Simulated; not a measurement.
# NbPd3: stress in a strained cell

Aim: deform NbPd3 (equal xx and yy strain of +1 %) and compute stress, forces and field gradients with LAPW, PAW and all-electron datasets made for the crystal.

Program: an electronic-structure code. Level of theory: DFT LDA, scalar-relativistic. These are calculated values, not measurements.

**1. Starting point**

Symmetry: I4/mmm, No. 139, tetragonal system. The conventional cell has a = 3.870 Å, b = 3.870 Å, c = 7.960 Å, α = 90.00°, β = 90.00°, γ = 90.00°. Nb (site symmetry 4/mmm) is surrounded by 12 Pd at 2.74 to 2.78 Å. Pd (site symmetry -4m2) is surrounded by 8 Pd at 2.74 to 2.78 Å and 4 Nb at 2.78 Å. Pd (site symmetry 4/mmm) has 4 Nb at 2.74 Å and 8 Pd at 2.78 Å in its first shell of neighbours.

Coordinates:

```cif
data_structure
_symmetry_space_group_name_H-M 'I4/mmm'
_symmetry_Int_Tables_number 139
_cell_length_a 3.8700
_cell_length_b 3.8700
_cell_length_c 7.9600
_cell_angle_alpha 90.000
_cell_angle_beta 90.000
_cell_angle_gamma 90.000
_cell_volume 119.22
loop_
_atom_site_label
_atom_site_type_symbol
_atom_site_symmetry_multiplicity
_atom_site_Wyckoff_symbol
_atom_site_fract_x
_atom_site_fract_y
_atom_site_fract_z
_atom_site_occupancy
Nb1 Nb 2 a 0.00000 0.00000 0.00000 1
Pd1 Pd 4 d 0.00000 0.50000 0.25000 1
Pd2 Pd 2 b 0.50000 0.50000 0.00000 1
```

The file gives the conventional cell by its symmetry; the runs use the cell typed in the input.

Atoms are numbered in the order of the input: Nb1, Pd2, Pd3, Pd4.

**2. After the deformation**

Space group I4/mmm before, I4/mmm after.

**3. All-electron LAPW**

The input, input.yaml:

```yaml
crystal:
  lattice:
    - [-1.95435, 1.95435, 3.98]
    - [1.95435, -1.95435, 3.98]
    - [1.95435, 1.95435, -3.98]
  atoms:
    - { symbol: Nb, position: [0.0, 0.0, 0.0] }
    - { symbol: Pd, position: [0.75, 0.25, 0.5] }
    - { symbol: Pd, position: [0.25, 0.75, 0.5] }
    - { symbol: Pd, position: [0.5, 0.5, 0.0] }
kpoints:
  mp_grid: { grid: [15, 15, 15] }
  band_path:
    path:
      - [0.0, 0.0, 0.0]
      - [0.0, 0.0, 0.5]
      - [0.25, 0.25, 0.25]
      - [0.0, 0.5, 0.0]
      - [0.0, 0.0, 0.0]
      - [0.5, 0.5, -0.5]
      - [0.3102807366, 0.6897192634, -0.3102807366]
      - [-0.3102807366, 0.3102807366, 0.3102807366]
      - [0.0, 0.0, 0.0]
    npoints: 5
scf:
  occupations: { method: fermi_dirac, width: 0.03 }
hamiltonian:
  xc: lda
  pseudopotentials: { kind: all_electron, lapw: { basis_error: 0.0005 } }
output:
  forces: true
  stress: true
  eigenvalues: true
```

Run with:

```bash
$ dft run input.yaml --threads 1 --pin off --max-ram 4096MiB --backend cpu --events-out ev --progress --plain --runs-dir out
```

Output:

```text
LAPW: plane waves up to 8.620 Å⁻¹, error target 5.0e-4 eV per atom; small_component_spin mean_spin; Nb in spheres of 1.382 Å, 29 of its electrons in bands, Dirac shells []; Pd in spheres of 1.382 Å, 28 of its electrons in bands, Dirac shells []
Engine: dft
Pseudopotentials: kind: all_electron
Pseudopotential: Nb, LAPW, valence charge 29, Koelling and Harmon's equation, gaussian nucleus
Pseudopotential: Pd, LAPW, valence charge 28, Koelling and Harmon's equation, gaussian nucleus
Functional definition: SPW92
  exchange = slater_x
  correlation = pw_c
Crystal: 4 atoms, lattice volume = 60.806 Å³
Basis set: ecut = 283.1187457711721 eV, 663 PW (Γ), FFT grids on a1+a3, a2+a3, a3, exchange–correlation at level 2
Bands: 68, of which v1, the nominal top of the filled ones, is band 57 counted from 1 (56 counted from 0)
Symmetry: 16 space group operations
Space group: I4/mmm (ITA 139), of the structure as read, at distance tolerance 3.9e-5 Å
k-points: 288 of 3375
Non-local potential: Nb, projectors of the file, none
Non-local potential: Pd, projectors of the file, none
Initial density: superposition of atomic densities (chi_scale 0.1, normalization cell, long waves kept (reshape's long-wave potential 0.00 eV rms))
Initial wavefunctions: plane waves of lowest kinetic energy (no species holds an atomic orbital)
Functional: x = slater, c = lda
iter 1 solved again at ethr=4.54e-3 eV; its pass at ethr=1.00e-1 eV (dr2=5.13e0 eV) is discarded
SCF iter   1: F=—  HF=-515379.253368 eV  |F-HF|=—  |Δ(HF+E_count)|=         —  Δρ=7.62e-2  dr2=5.13e0  ethr=4.54e-3  ⟨swp⟩=2.0  Hψ=121873  notcnv=0
preconditioner: auto → Kerker (q_TF=auto, 3.025 Å⁻¹)  [metal: Δε(μ)=0.002 eV  Ē_g=9.078 eV  σ=0.030 eV  W_gap=0.01  n_scr=30 (ndim 8)  ℏωp=28.2 eV  f_vac=0.000  D(μ)=4.06/eV (n_scr^D=36)]
SCF iter   2: F=—  HF=-515380.208574 eV  |F-HF|=—  |Δ(HF+E_count)|=   9.55e-1  Δρ=8.05e-2  dr2=9.20e0  ethr=4.54e-3  ⟨swp⟩=3.0  Hψ=55242  notcnv=0
SCF iter   3: F=—  HF=-515373.988625 eV  |F-HF|=—  |Δ(HF+E_count)|=    6.22e0  Δρ=2.56e-2  dr2=6.51e-1  ethr=4.54e-3  ⟨swp⟩=2.0  Hψ=53568  notcnv=0
SCF iter   4: F=—  HF=-515373.861869 eV  |F-HF|=—  |Δ(HF+E_count)|=         —  Δρ=1.87e-2  dr2=4.64e-1  ethr=5.76e-4  ⟨swp⟩=2.8  Hψ=58239  notcnv=0
the basis was enlarged: its passes take 1.2 MiB over the memory plan, 1 of 1 planned eigensolver slots
iter 5 solved again at ethr=2.20e-5 eV; its pass at ethr=4.11e-4 eV (dr2=2.49e-2 eV) is discarded
SCF iter   5: F=—  HF=-515373.736499 eV  |F-HF|=—  |Δ(HF+E_count)|=   1.25e-1  Δρ=6.46e-3  dr2=2.49e-2  ethr=2.20e-5  ⟨swp⟩=2.0  Hψ=96501  notcnv=0
SCF iter   6: F=—  HF=-515373.739138 eV  |F-HF|=—  |Δ(HF+E_count)|=   2.64e-3  Δρ=4.29e-3  dr2=2.23e-2  ethr=2.20e-5  ⟨swp⟩=2.0  Hψ=57693  notcnv=0
SCF iter   7: F=—  HF=-515373.733615 eV  |F-HF|=—  |Δ(HF+E_count)|=   5.52e-3  Δρ=3.06e-3  dr2=1.09e-2  ethr=1.97e-5  ⟨swp⟩=2.0  Hψ=51099  notcnv=0
SCF iter   8: F=—  HF=-515373.731355 eV  |F-HF|=—  |Δ(HF+E_count)|=   2.26e-3  Δρ=1.10e-3  dr2=1.49e-3  ethr=9.64e-6  ⟨swp⟩=2.0  Hψ=55299  notcnv=0
SCF iter   9: F=—  HF=-515373.731039 eV  |F-HF|=—  |Δ(HF+E_count)|=   3.16e-4  Δρ=2.80e-4  dr2=4.54e-5  ethr=1.32e-6  ⟨swp⟩=2.0  Hψ=56948  notcnv=0
SCF iter  10: F=—  HF=-515373.731027 eV  |F-HF|=—  |Δ(HF+E_count)|=   1.14e-5  Δρ=8.14e-5  dr2=2.80e-6  ethr=4.01e-8  ⟨swp⟩=2.0  Hψ=56948  notcnv=0
SCF iter  11: F=—  HF=-515373.731027 eV  |F-HF|=—  |Δ(HF+E_count)|=   2.80e-7  Δρ=1.97e-5  dr2=2.62e-7  ethr=2.48e-9  ⟨swp⟩=2.0  Hψ=56948  notcnv=0
SCF iter  12: F=—  HF=-515373.731027 eV  |F-HF|=—  |Δ(HF+E_count)|=   1.57e-7  Δρ=9.20e-6  dr2=1.19e-7  ethr=2.31e-10  ⟨swp⟩=2.0  Hψ=56948  notcnv=0
SCF iter  13: F=-515373.731027 eV  HF=-515373.731027 eV  |F-HF|=5.06e-9  |Δ(HF+E_count)|=   2.66e-8  Δρ=2.47e-6  dr2=4.27e-9  ethr=1.06e-10  ⟨swp⟩=2.0  Hψ=56948  notcnv=0
SCF 1 converged in 13 iterations: F = -515373.731027 eV  dr2 = 4.27e-9
NSCF: frozen V_eff on 41 k-points
SCF converged after 13 iterations
Free energy (F): -515373.731027 eV
Harris-Foulkes:  -515373.731027 eV  (|F-HF|=5.06e-9)
Internal energy: -515373.725175 eV  (E = F + TS)
E sigma→0 (E₀):  -515373.728101 eV
Entropy (-TS):   -0.005852 eV (-1.463 meV/atom)
Fermi energy:    22.045112 eV
--- Per-component energies (eV) ---
  E_band       = -13101.417392
  E_kinetic    = 536758.626117
  E_xc         = -14506.625358
  E_electrostatic = -1037625.725934  (all electrons and nuclei)
  E_smearing   = -0.005852  (= −TS)
  E_closure    = 0.000000  (closes the sum)
  E_atoms      = -515345.373602  (free atoms, spherical and without spin; not in F)
  Σ components = -515373.731027   (vs F -515373.731027, Δ=0.00e0)
  Basis errors (estimates in eV, not in F): energy 9.9e-5 per atom: plane waves 7.9e-5 (4.1e-5 summed), levels above the bands 5.4e-171, relativity 4.9e-9, radial functions 2.0e-5, core shells 3.4e-7; eigenvalues (radial functions only) 4.0e-7; not estimated: angular momenta, meshes, grids; target (lapw.basis_error) 5.0e-4; muffin-tin radii Nb 1.382 Å, Pd 1.382 Å
--- Forces (eV/Å), atoms counted from 1 ---
  atom   1  Nb    -0.00000000     0.00000000    -0.00000000
  atom   2  Pd     0.00000000     0.00000000     0.00000000
  atom   3  Pd     0.00000000     0.00000000     0.00000000
  atom   4  Pd    -0.00000000    -0.00000000     0.00000000
  max |Σ_I F_I| component: 1.25e-16 eV/Å
--- Stress (GPa, compression-positive) ---
       -9.078479       0.000000       0.000000
        0.000000      -9.078479      -0.000000
        0.000000      -0.000000      -7.790652
  P = ⅓ Tr σ = -8.6492 GPa (-86.492 kbar)
--- Band table (eV; the first three rows and the last of 288) ---
  k-point 0: bands = ["-321.6523", "-321.6523", "-321.6450", "-303.2595", "-303.2595", "-303.2569", "-303.2569", "-303.2569", "-303.2569", "-303.2277", "-303.2277", "-303.2077", "-303.2077", "-303.2036", "-303.1873", "-303.1257", "-303.1257", "-303.0983", "-171.9132", "-171.9120", "-171.9119", "-171.8988", "-171.8988", "-62.5982", "-62.5579", "-62.5036", "-33.5653", "-28.4848", "-28.4429", "-28.4429", "-28.4000", "-28.4000", "-28.3947", "-28.2388", "-28.2388", "-28.1218", "-9.6397", "-9.6397", "-9.6253", "14.3132", "16.0282", "16.3668", "17.1057", "17.1327", "18.0200", "18.0200", "18.2663", "18.2663", "18.6548", "19.2454", "19.2454", "19.7816", "20.0245", "20.5233", "21.6234", "22.6994", "23.1256", "23.3569", "23.3569", "24.6430", "24.9056", "30.3780", "30.3780", "30.7210", "31.3204", "31.3204", "33.0008", "33.2225"]
  k-point 1: bands = ["-321.6523", "-321.6523", "-321.6450", "-303.2595", "-303.2595", "-303.2569", "-303.2569", "-303.2569", "-303.2569", "-303.2277", "-303.2277", "-303.2077", "-303.2077", "-303.2036", "-303.1873", "-303.1257", "-303.1257", "-303.0983", "-171.9132", "-171.9120", "-171.9119", "-171.8988", "-171.8988", "-62.5972", "-62.5587", "-62.5037", "-33.5654", "-28.4836", "-28.4438", "-28.4341", "-28.4189", "-28.4001", "-28.3765", "-28.2475", "-28.2384", "-28.1223", "-9.6434", "-9.6408", "-9.6253", "14.4279", "16.1028", "16.4385", "17.1656", "17.2002", "17.9410", "18.0887", "18.1872", "18.2910", "18.7046", "19.1965", "19.2269", "19.8169", "20.0272", "20.4723", "21.5136", "22.7120", "22.7266", "23.0135", "23.3439", "24.6351", "25.3838", "30.1350", "30.1869", "30.1882", "30.5844", "32.2180", "33.0111", "33.9631"]
  k-point 2: bands = ["-321.6523", "-321.6523", "-321.6450", "-303.2595", "-303.2595", "-303.2569", "-303.2569", "-303.2569", "-303.2569", "-303.2277", "-303.2277", "-303.2077", "-303.2077", "-303.2036", "-303.1873", "-303.1257", "-303.1257", "-303.0983", "-171.9132", "-171.9120", "-171.9119", "-171.8988", "-171.8988", "-62.5946", "-62.5608", "-62.5042", "-33.5658", "-28.4810", "-28.4450", "-28.4401", "-28.4089", "-28.4008", "-28.3571", "-28.2718", "-28.2373", "-28.1237", "-9.6529", "-9.6440", "-9.6255", "14.7596", "16.2885", "16.6724", "17.3390", "17.3906", "17.7242", "17.9376", "18.2952", "18.3247", "18.8359", "19.1706", "19.2113", "19.7767", "20.0217", "20.3316", "21.2952", "21.8472", "22.7066", "22.7210", "23.2963", "24.0410", "26.5895", "29.3828", "29.4202", "29.7866", "29.9352", "32.5735", "33.4654", "33.6310"]
  k-point 287: bands = ["-321.6523", "-321.6523", "-321.6450", "-303.2595", "-303.2595", "-303.2569", "-303.2569", "-303.2569", "-303.2569", "-303.2277", "-303.2277", "-303.2077", "-303.2077", "-303.2036", "-303.1873", "-303.1257", "-303.1257", "-303.0983", "-171.9132", "-171.9120", "-171.9119", "-171.8988", "-171.8988", "-62.5924", "-62.5584", "-62.5089", "-33.5695", "-28.4915", "-28.4914", "-28.4302", "-28.3927", "-28.3349", "-28.3344", "-28.2581", "-28.2552", "-28.1697", "-9.6406", "-9.6380", "-9.6362", "15.9422", "16.1413", "16.4128", "16.4234", "16.5196", "16.5922", "17.2607", "17.6035", "19.2460", "19.5234", "19.7088", "20.2558", "20.4660", "20.5908", "20.8221", "20.9660", "21.4975", "23.4947", "23.8910", "24.1006", "24.1168", "24.2839", "24.8214", "25.5592", "32.9498", "33.2083", "33.6752", "33.9947", "34.0422"]
```

It took 8.7 min on 1 thread of Arm Neoverse V2, shared host; peak memory 2.8 GiB.

Result: pressure -8.65 GPa; no gap.

**4. PAW on the default files**

The input, input.yaml:

```yaml
crystal:
  lattice:
    - [-1.95435, 1.95435, 3.98]
    - [1.95435, -1.95435, 3.98]
    - [1.95435, 1.95435, -3.98]
  atoms:
    - { symbol: Nb, position: [0.0, 0.0, 0.0] }
    - { symbol: Pd, position: [0.75, 0.25, 0.5] }
    - { symbol: Pd, position: [0.25, 0.75, 0.5] }
    - { symbol: Pd, position: [0.5, 0.5, 0.0] }
kpoints:
  mp_grid: { grid: [15, 15, 15] }
scf:
  occupations: { method: fermi_dirac, width: 0.03 }
hamiltonian:
  xc: lda
  pseudopotentials: { kind: paw }
output:
  forces: true
  stress: true
  eigenvalues: true
  efg: { contact_densities: true }
  write_density: true
  write_potential: true
  elf: true
  volumetric_format: npy
```

Run with:

```bash
$ dft run input.yaml --threads 1 --pin off --max-ram 4096MiB --backend cpu --events-out ev --progress --plain --runs-dir out
```

Output:

```text
Nb, Pd: output.efg is read without spin–orbit coupling, which moves field gradients at and beside such atoms by some per cent and up to a factor of two; PAW files take it under magnetization.noncollinear and magnetization.spin_orbit
[... 1 set-up line as earlier in the session ...]
Pseudopotentials: kind: paw
Pseudopotential: Nb, paw, valence charge 13, recommended cutoff 420 eV (normal)
Pseudopotential: Pd, paw, valence charge 18, recommended cutoff 420 eV (normal)
[... 3 set-up lines as earlier in the session ...]
Crystal: 4 atoms, lattice volume = 60.806 Å³
Basis set: ecut = 420 eV, 1177 PW (Γ)
Bands: 41, of which v1, the nominal top of the filled ones, is band 34 counted from 1 (33 counted from 0)
[... 2 set-up lines as earlier in the session ...]
k-points: 288 of 3375
Non-local potential: Nb, projectors of the file, l = 0: 3, l = 1: 2, l = 2: 2, l = 3: 1
Non-local potential: Pd, projectors of the file, l = 0: 2, l = 1: 2, l = 2: 2, l = 3: 1
PAW form: soft (Blöchl's): semilocal exchange-correlation on the pseudo side does not see the compensation charge
PAW frozen core: Nb, regenerated for the run's functional, and the local potential with it (the file was generated under x = pbe(κ = 0.804, μ = 0.2195149727645171), c = pbe(β = 0.06672455060314922))
PAW frozen core: Pd, regenerated for the run's functional, and the local potential with it (the file was generated under x = pbe(κ = 0.804, μ = 0.2195149727645171), c = pbe(β = 0.06672455060314922))
PAW one-centre angular grid: Nb, 590 points (default); XC on 64 Gauss nodes
PAW one-centre angular grid: Pd, 590 points (default); XC on 64 Gauss nodes
Initial density: superposition of atomic densities (neutral atoms: chi_scale 0, normalization atom), corrected by the library's trained network
Initial wavefunctions: pseudopotential atomic-orbital guess
[... 1 set-up line as earlier in the session ...]
SCF iter   1: F=—  HF=-24978.257228 eV  |F-HF|=—  |Δ(HF+E_count)|=         —  Δρ=1.28e-2  dr2=9.15e-2  ethr=1.77e-3  ⟨swp⟩=6.0  Hψ=44179  notcnv=0  defer=2
preconditioner: auto → Kerker (q_TF=auto, 2.773 Å⁻¹)  [metal: Δε(μ)=0.008 eV  Ē_g=6.666 eV  σ=0.030 eV  W_gap=0.07  n_scr=22 (ndim 8)  ℏωp=28.2 eV  f_vac=0.000  D(μ)=2.00/eV (n_scr^D=14)]
SCF iter   2: F=—  HF=-24978.242625 eV  |F-HF|=—  |Δ(HF+E_count)|=   1.46e-2  Δρ=5.20e-3  dr2=1.26e-2  ethr=1.37e-4  ⟨swp⟩=2.0  Hψ=15901  notcnv=0  defer=420
SCF iter   3: F=—  HF=-24978.239860 eV  |F-HF|=—  |Δ(HF+E_count)|=   2.76e-3  Δρ=1.04e-3  dr2=3.64e-4  ethr=1.88e-5  ⟨swp⟩=2.1  Hψ=13346  notcnv=0  defer=420
SCF iter   4: F=—  HF=-24978.239772 eV  |F-HF|=—  |Δ(HF+E_count)|=   8.86e-5  Δρ=1.72e-4  dr2=1.75e-5  ethr=5.43e-7  ⟨swp⟩=2.0  Hψ=14320  notcnv=0  defer=420
SCF iter   5: F=—  HF=-24978.239768 eV  |F-HF|=—  |Δ(HF+E_count)|=   3.27e-6  Δρ=3.54e-5  dr2=7.78e-7  ethr=2.61e-8  ⟨swp⟩=2.4  Hψ=16249  notcnv=0  defer=420
SCF iter   6: F=-24978.239768 eV  HF=-24978.239768 eV  |F-HF|=2.92e-8  |Δ(HF+E_count)|=   2.14e-7  Δρ=7.82e-6  dr2=4.20e-8  ethr=1.49e-10  ⟨swp⟩=11.5  Hψ=72234  notcnv=0
SCF 1 converged in 6 iterations: F = -24978.239768 eV  dr2 = 4.20e-8
SCF converged after 6 iterations
Free energy (F): -24978.239768 eV
Harris-Foulkes:  -24978.239768 eV  (|F-HF|=2.92e-8)
Internal energy: -24978.233918 eV  (E = F + TS)
E sigma→0 (E₀):  -24978.236843 eV
Entropy (-TS):   -0.005850 eV (-1.463 meV/atom)
Fermi energy:    20.173007 eV
--- Per-component energies (eV) ---
  E_band       = -481.985157
  E_kinetic    = 1934.972611
  E_local      = -6134.714252  (includes V_loc(G=0)·N_el)
  E_nonlocal   = 787.419495
  E_hartree    = 2441.975720
  E_xc         = -679.530289
  E_vxc        = -849.282804  (∫ρ·V_xc dr)
  E_paw        = -13831.444383  (= ΣΔE_a)
  E_vpaw       = -1104.327605  (= ΣTr[D̂ρ^β])
  E_aug_tail   = 0.000630  (compensation charges beyond the density's cutoff)
  E_ewald      = -9499.381345
  E_core_change = 2.467896  (= ΣΔE_core)
  E_smearing   = -0.005850  (= −TS)
  E_closure    = 0.000000  (closes the sum)
  Σ components = -24978.239768   (vs F -24978.239768, Δ=0.00e0)
--- Forces (eV/Å), atoms counted from 1 ---
  atom   1  Nb    -0.00000000     0.00000000    -0.00000000
  atom   2  Pd    -0.00000000    -0.00000000     0.00000000
  atom   3  Pd    -0.00000000    -0.00000000     0.00000000
  atom   4  Pd    -0.00000000     0.00000000     0.00000000
  max |Σ_I F_I| component: 6.94e-17 eV/Å
--- Stress (GPa, compression-positive) ---
       -9.074139       0.000000       0.000000
        0.000000      -9.074139      -0.000000
        0.000000       0.000000      -7.793216
  P = ⅓ Tr σ = -8.6472 GPa (-86.472 kbar)
--- PAW observables at the nuclei: V_zz in 10²¹ V/m², potentials from the cell's mean, atoms counted from 1 ---
  atom   1  Nb V_zz =    -2.131865   η = 0.0000   by run symmetry: allowed
            electrostatic potential = -6145.830355 V   contact ρ = 538588.097599 e/Å³
  atom   2  Pd V_zz =    +1.176929   η = 0.0000   by run symmetry: allowed
            electrostatic potential = -7255.797317 V   contact ρ = 862115.527065 e/Å³
  atom   3  Pd V_zz =    +1.176929   η = 0.0000   by run symmetry: allowed
            electrostatic potential = -7255.797317 V   contact ρ = 862115.527065 e/Å³
  atom   4  Pd V_zz =   -11.150169   η = 0.0000   by run symmetry: allowed
            electrostatic potential = -7255.893845 V   contact ρ = 862121.654296 e/Å³
--- Band table (eV; the first three rows and the last of 288) ---
  k-point 0: bands = ["-64.5015", "-64.4613", "-64.4067", "-35.4447", "-30.3755", "-30.3307", "-30.3307", "-30.2927", "-30.2927", "-30.2872", "-30.1277", "-30.1277", "-30.0055", "-11.5213", "-11.5213", "-11.5065", "12.4467", "14.1655", "14.5033", "15.2427", "15.2645", "16.1528", "16.1528", "16.4002", "16.4002", "16.7849", "17.3754", "17.3754", "17.9111", "18.1561", "18.6536", "19.7521", "20.8274", "21.2512", "21.4842", "21.4842", "22.7744", "23.0304", "28.5084", "28.5084", "28.8148"]
  k-point 1: bands = ["-64.5005", "-64.4621", "-64.4069", "-35.4448", "-30.3741", "-30.3317", "-30.3219", "-30.3115", "-30.2927", "-30.2691", "-30.1364", "-30.1273", "-30.0060", "-11.5250", "-11.5224", "-11.5065", "12.5614", "14.2400", "14.5749", "15.3024", "15.3319", "16.0740", "16.2212", "16.3213", "16.4248", "16.8346", "17.3266", "17.3571", "17.9463", "18.1587", "18.6027", "19.6424", "20.8399", "20.8551", "21.1392", "21.4712", "22.7602", "23.5142", "28.2648", "28.2935", "28.3127"]
  k-point 2: bands = ["-64.4979", "-64.4642", "-64.4074", "-35.4451", "-30.3710", "-30.3336", "-30.3326", "-30.2968", "-30.2933", "-30.2497", "-30.1608", "-30.1263", "-30.0074", "-11.5345", "-11.5256", "-11.5067", "12.8934", "14.4254", "14.8081", "15.4755", "15.5223", "15.8575", "16.0721", "16.4271", "16.4583", "16.9657", "17.3008", "17.3419", "17.9061", "18.1533", "18.4623", "19.4241", "19.9764", "20.8343", "20.8471", "21.4236", "22.1669", "24.7196", "27.5136", "27.5489", "27.8955"]
  k-point 287: bands = ["-64.4957", "-64.4617", "-64.4121", "-35.4488", "-30.3808", "-30.3808", "-30.3224", "-30.2852", "-30.2266", "-30.2261", "-30.1463", "-30.1436", "-30.0520", "-11.5220", "-11.5197", "-11.5179", "14.0774", "14.2797", "14.5497", "14.5602", "14.6554", "14.7263", "15.3975", "15.7342", "17.3776", "17.6540", "17.8382", "18.3874", "18.5964", "18.7207", "18.9520", "19.0919", "19.6263", "21.6208", "22.0187", "22.2272", "22.2434", "22.4110", "22.9522", "23.6884", "31.0832"]
```

Wall time 38 s (1 thread of Arm Neoverse V2, shared host); peak memory 0.71 GiB.

This run gives: pressure -8.65 GPa; no gap; Vzz Nb1 -2.13 (η = 0.00), Pd2 1.18 (η = 0.00), Pd4 -11.15 (η = 0.00) (10²¹ V/m²).

The fields are shown in the conventional cell of this run's space group, carried over from its grid by interpolation.

Density in a lattice plane of the grid's cell (edges 3.91 and 7.96 Å, at 0.000 of the third edge), which holds Nb and Pd.

Ten even steps from '0' (0.14 e/Å³) to '9' (13.77 e/Å³):
```
321000000012
100000000000
000001110000
000015751000
000038983000
000015751000
000001110000
100000000000
751000000015
983000000038
751000000015
100000000000
000001110000
000015751000
000038983000
000015751000
000001110000
100000000000
321000000012
332000000023
```
Columns run along the first of these edges and rows up along the second, over one cell in 12 and 20 even steps from the bottom left corner. Atoms in the plane (fractional): Nb at (0.00, 0.00), Pd at (0.50, 0.75), Pd at (0.50, 0.25), Pd at (0.00, 0.50).

ELF in the same plane.

Values, 12 rows by 6 columns:
```
0.70 0.41 0.26 0.24 0.26 0.41
0.12 0.26 0.38 0.53 0.38 0.26
0.20 0.20 0.52 0.25 0.52 0.20
0.19 0.20 0.31 0.53 0.31 0.20
0.51 0.34 0.23 0.24 0.23 0.34
0.24 0.52 0.23 0.25 0.23 0.52
0.51 0.34 0.23 0.24 0.23 0.34
0.19 0.20 0.31 0.53 0.31 0.20
0.20 0.20 0.52 0.25 0.52 0.20
0.12 0.26 0.38 0.53 0.38 0.26
0.70 0.41 0.26 0.24 0.26 0.41
0.06 0.72 0.14 0.25 0.14 0.72
```
Columns run along the first of these edges and rows up along the second, over one cell in 6 and 12 even steps from the bottom left corner. Atoms in the plane (fractional): Nb at (0.00, 0.00), Pd at (0.50, 0.75), Pd at (0.50, 0.25), Pd at (0.00, 0.50).

Both are smooth fields of the valence electrons: close to the nuclei they are not physical.

(Continued in part 2 of 2.)
